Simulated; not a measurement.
Computed with DFT r2SCAN, scalar-relativistic, plane waves, PAW. All cells share a 500 eV cutoff and Γ-centred k meshes spaced at most 0.3 Å⁻¹ (0.19 for metals, 2π included).

Temperature and zero-point effects are left out. Larger cells and other orderings weren't all tried, so the list isn't exhaustive. For metals, differences of a few meV/atom aren't resolved. Spin–orbit coupling is left out. No run is spin-polarised.

3 distinct structures were compared, and only named types are asked about.

Problem. Which is lower for GaSb, the wurtzite or the zinc blende structure, and by how much?

Solution. The zinc blende structure, by 12 meV/atom. It takes 28.8 Å³/atom against 28.8.

Run times: 8 of the runs behind this (r2SCAN cell relaxation) took 6.4 s to 11 min of wall time each (median 2.4 min), on 1 to 8 threads of various Arm Neoverse and Intel Xeon processors (where recorded). Some shared hosts; development build.
